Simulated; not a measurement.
Input for the program (plane-wave DFT, PAW):

```yaml
crystal:
  lattice:
    - [3.6805649359, 0.0, 0.0]
    - [0.0, 3.6805649359, 0.0]
    - [0.0, 0.0, 8.2683067375]
  atoms:
    - { symbol: Zr, position: [0.0, 0.5, 0.2630991691] }
    - { symbol: Zr, position: [0.5, 0.0, 0.7369008309] }
    - { symbol: Ge, position: [0.0, 0.0, 0.0] }
    - { symbol: Ge, position: [0.5, 0.5, 0.0] }
    - { symbol: Se, position: [0.0, 0.5, 0.6199509358] }
    - { symbol: Se, position: [0.5, 0.0, 0.3800490642] }
basis:
  ecutwfc: 420
kpoints:
  mp_grid: { grid: [10, 10, 4] }
  band_path:
    path:
      - [[0.0, 0.0, 0.0], [0.0, 0.5, 0.0], [0.5, 0.5, 0.0], [0.0, 0.0, 0.0], [0.0, 0.0, 0.5], [0.0, 0.5, 0.5], [0.5, 0.5, 0.5], [0.0, 0.0, 0.5]]
      - [[0.0, 0.5, 0.0], [0.0, 0.5, 0.5]]
      - [[0.5, 0.5, 0.0], [0.5, 0.5, 0.5]]
    npoints: 14
hamiltonian:
  xc: pbesol
scf:
  occupations: { method: gaussian, width: 0.1 }
  n_extra_bands: 15
output:
  forces: true
  stress: true
  eigenvalues: true
  populations: true
  dos: { projected: true, de: 0.02, nscf_kmesh: { grid: [15, 15, 6] } }
  bader: true
  write_density: true
  write_potential: true
  elf: true
  volumetric_format: npy
```

Command:
```bash
dft run input.yaml --threads 1 --pin off --max-ram 2560MiB --backend cpu --events-out ev --progress --plain --runs-dir out
```

All numbers below come from an electronic-structure code, DFT PBEsol, scalar-relativistic, plane waves, PAW.

Part of what the program printed, abridged:

```
scf.n_extra_bands = 15 over 42 filled bands (N_el = 84.0): the run solves 57 bands
Pseudopotentials: kind: paw
Pseudopotential: Zr, paw, valence charge 12, recommended cutoff 420 eV (normal)
Pseudopotential: Ge, paw, valence charge 14, recommended cutoff 420 eV (normal)
Pseudopotential: Se, paw, valence charge 16, recommended cutoff 420 eV (normal)
Functional definition: PBEsol
Crystal: 6 atoms, lattice volume = 112.007 Å³
Basis set: ecut = 420 eV, 2219 PW (Γ), exchange–correlation on 50×50×120 points (8 copies of the dense FFT grid, shifted against one another)
Bands: 57, of which v1, the nominal top of the filled ones, is band 42 counted from 1 (41 counted from 0)
Symmetry: 16 space group operations
Space group: P4/nmm (ITA 129), of the structure as read, at distance tolerance 4.8e-5 Å
k-points: 63 of 400
Initial density: superposition of atomic densities (neutral atoms: chi_scale 0, normalization atom), corrected by the library's trained network
Initial wavefunctions: pseudopotential atomic-orbital guess
Functional: x = pbesol(κ = 0.804, μ = 0.12345679), c = pbesol(β = 0.046)
SCF iter   1: F=—  HF=-27619.523658 eV  |F-HF|=—  |Δ(HF+E_count)|=         —  Δρ=4.62e-3  dr2=3.76e-2  ethr=1.77e-3  ⟨swp⟩=5.1  Hψ=13784  notcnv=0  defer=28
SCF iter   2: F=—  HF=-27619.519848 eV  |F-HF|=—  |Δ(HF+E_count)|=   3.81e-3  Δρ=2.49e-3  dr2=1.13e-2  ethr=4.47e-5  ⟨swp⟩=1.3  Hψ=4605  notcnv=0  defer=36
SCF iter   3: F=—  HF=-27619.519974 eV  |F-HF|=—  |Δ(HF+E_count)|=   1.26e-4  Δρ=9.68e-4  dr2=3.27e-3  ethr=1.35e-5  ⟨swp⟩=1.8  Hψ=3232  notcnv=0  defer=36
SCF iter   4: F=—  HF=-27619.519709 eV  |F-HF|=—  |Δ(HF+E_count)|=   2.65e-4  Δρ=2.83e-4  dr2=6.28e-4  ethr=3.89e-6  ⟨swp⟩=2.1  Hψ=4626  notcnv=0  defer=36
SCF iter   5: F=—  HF=-27619.519603 eV  |F-HF|=—  |Δ(HF+E_count)|=   1.06e-4  Δρ=1.84e-4  dr2=1.40e-4  ethr=7.47e-7  ⟨swp⟩=2.8  Hψ=4723  notcnv=0  defer=36
SCF iter   6: F=—  HF=-27619.519586 eV  |F-HF|=—  |Δ(HF+E_count)|=   1.67e-5  Δρ=7.54e-5  dr2=9.19e-6  ethr=1.67e-7  ⟨swp⟩=2.0  Hψ=3682  notcnv=0  defer=36
SCF iter   7: F=—  HF=-27619.519587 eV  |F-HF|=—  |Δ(HF+E_count)|=   1.96e-7  Δρ=1.94e-5  dr2=3.95e-7  ethr=1.09e-8  ⟨swp⟩=2.0  Hψ=5656  notcnv=0  defer=36
SCF iter   8: F=-27619.519587 eV  HF=-27619.519587 eV  |F-HF|=4.79e-8  |Δ(HF+E_count)|=   2.82e-8  Δρ=4.34e-6  dr2=2.67e-8  ethr=1.19e-10  ⟨swp⟩=12.3  Hψ=24460  notcnv=0
SCF 1 converged in 8 iterations: F = -27619.519587 eV  dr2 = 2.67e-8
  Residual-converged pass: ⟨swp⟩=1.0  Hψ=3843  notcnv=0  max |occ|·‖R‖ = 7.0e-9 eV (tolerance 1.0e-8 eV) dr2=2.67e-8  dr2_onsite=4.39e-8  max |Δocc| = 1.7e-11
SCF converged after 8 iterations
Free energy (F): -27619.519587 eV
Harris-Foulkes:  -27619.519587 eV  (|F-HF|=4.79e-8)
Internal energy: -27619.513347 eV  (E = F + TS)
E sigma→0 (E₀):  -27619.516467 eV
Entropy (-TS):   -0.006239 eV (-1.040 meV/atom)
Fermi energy:    14.286706 eV
--- Per-component energies (eV) ---
  E_band       = -952.203980
  E_kinetic    = 1134.574207
  E_local      = -9576.881530  (includes V_loc(G=0)·N_el)
  E_nonlocal   = -183.139444
  E_hartree    = 4370.853307
  E_xc         = -684.006117
  E_vxc        = -715.036441  (∫ρ·V_xc dr)
  E_paw        = -13493.765456  (= ΣΔE_a)
  E_vpaw       = -353.430712  (= ΣTr[D̂ρ^β])
  E_aug_tail   = -0.000608  (compensation charges beyond the density's cutoff)
  E_ewald      = -9191.331919
  E_core_change = 4.184214  (= ΣΔE_core)
  E_smearing   = -0.006239  (= −TS)
--- Forces (eV/Å), atoms counted from 1 ---
  atom   1  Zr     0.00000000     0.00000000    -0.00007454
  atom   2  Zr     0.00000000     0.00000000     0.00007454
  atom   3  Ge     0.00000000     0.00000000     0.00000000
  atom   4  Ge     0.00000000     0.00000000     0.00000000
  atom   5  Se     0.00000000     0.00000000     0.00012691
  atom   6  Se     0.00000000     0.00000000    -0.00012691
--- Stress (GPa, compression-positive) ---
       -0.000004       0.000000       0.000000
        0.000000      -0.000004       0.000000
        0.000000       0.000000      -0.000525
  P = ⅓ Tr σ = -0.0002 GPa (-0.002 kbar)
--- Band table (eV; the first three rows and the last of 63) ---
  k-point 0: bands = ["-35.2764", "-35.2763", "-34.1415", "-34.1392", "-34.1336", "-34.1324", "-34.1219", "-34.1219", "-34.1193", "-34.1193", "-34.1167", "-34.1160", "-13.3987", "-13.3586", "-13.3144", "-13.3144", "-13.3141", "-13.3141", "-10.5444", "-10.4261", "-10.3034", "-10.2756", "-10.2756", "-10.2033", "-10.1777", "-10.1777", "-10.1304", "-10.0966", "-0.8557", "0.6808", "2.0318", "8.6617", "9.1453", "10.2353", "10.4931", "10.4931", "11.5827", "11.5827", "11.9839", "12.5158", "12.5158", "13.4031", "13.9612", "14.4459", "15.3689", "15.5088", "15.5518", "15.5518", "17.0714", "18.1252", "18.1252", "18.8602", "18.9999", "19.3942", "19.9035", "20.7746", "22.3233"]
  k-point 1: bands = ["-35.2765", "-35.2761", "-34.1415", "-34.1392", "-34.1336", "-34.1324", "-34.1219", "-34.1219", "-34.1193", "-34.1193", "-34.1167", "-34.1160", "-13.3942", "-13.3632", "-13.3164", "-13.3164", "-13.3121", "-13.3121", "-10.5444", "-10.4262", "-10.3034", "-10.2756", "-10.2756", "-10.2033", "-10.1777", "-10.1777", "-10.1304", "-10.0966", "-0.8211", "0.5938", "2.0885", "8.2088", "9.9679", "10.2584", "10.5202", "10.5202", "11.5059", "11.5059", "11.8727", "12.5562", "12.5562", "12.6764", "14.1634", "14.6610", "15.3825", "15.4941", "15.6741", "15.6741", "16.8876", "17.9034", "17.9034", "18.6878", "18.7129", "19.2647", "20.2440", "21.5956", "21.9535"]
  k-point 2: bands = ["-35.2765", "-35.2761", "-34.1415", "-34.1392", "-34.1336", "-34.1324", "-34.1219", "-34.1219", "-34.1193", "-34.1193", "-34.1167", "-34.1160", "-13.3876", "-13.3698", "-13.3172", "-13.3172", "-13.3112", "-13.3112", "-10.5444", "-10.4262", "-10.3034", "-10.2756", "-10.2756", "-10.2033", "-10.1777", "-10.1777", "-10.1304", "-10.0966", "-0.7834", "0.5084", "2.1405", "7.9910", "10.2831", "10.5505", "10.5505", "11.1373", "11.4288", "11.4310", "11.4310", "11.7714", "12.5916", "12.5916", "14.3693", "14.9735", "15.4011", "15.4744", "15.8178", "15.8178", "16.5132", "17.6697", "17.6697", "18.2497", "18.5903", "19.2404", "21.6979", "21.7300", "21.7300"]
  k-point 62: bands = ["-35.2607", "-35.2607", "-34.1373", "-34.1373", "-34.1315", "-34.1315", "-34.1225", "-34.1225", "-34.1192", "-34.1192", "-34.1164", "-34.1164", "-13.4541", "-13.4541", "-13.4531", "-13.4531", "-13.3391", "-13.3391", "-10.4124", "-10.4124", "-10.2951", "-10.2951", "-10.2846", "-10.2846", "-10.1693", "-10.1693", "-10.1278", "-10.1278", "0.6506", "0.6506", "6.0764", "6.0764", "8.0741", "8.0741", "8.1309", "8.1309", "10.6006", "10.6006", "10.7820", "10.7820", "11.9875", "11.9875", "15.5520", "15.5520", "16.9792", "16.9792", "17.1486", "17.1486", "17.5958", "17.5958", "18.8920", "18.8920", "20.1050", "20.1050", "21.4967", "21.4967", "22.5059"]
--- Löwdin populations: 6 sites ---
  site symbol q [e]
     0     Zr     11.5391
     1     Zr     11.5391
     2     Ge     14.1521
     3     Ge     14.1521
     4     Se     16.2009
     5     Se     16.2009
  spilling = 0.002570 (of n_electrons = 84.000000)
--- Bader charges: 6 sites ---
  site symbol charge [e]  shift [e]
     0     Zr      1.5634     0.0003
     1     Zr      1.5635     0.0003
     2     Ge     -0.5486     0.0000
     3     Ge     -0.5486     0.0000
     4     Se     -1.0149     0.0003
     5     Se     -1.0149     0.0003
  estimated error of the sums over rays = 7.2e-4 e
```

The run converged.

The run took 2.5 min on 1 thread of Arm Neoverse V1, with other jobs on the host, peak memory 0.78 GiB.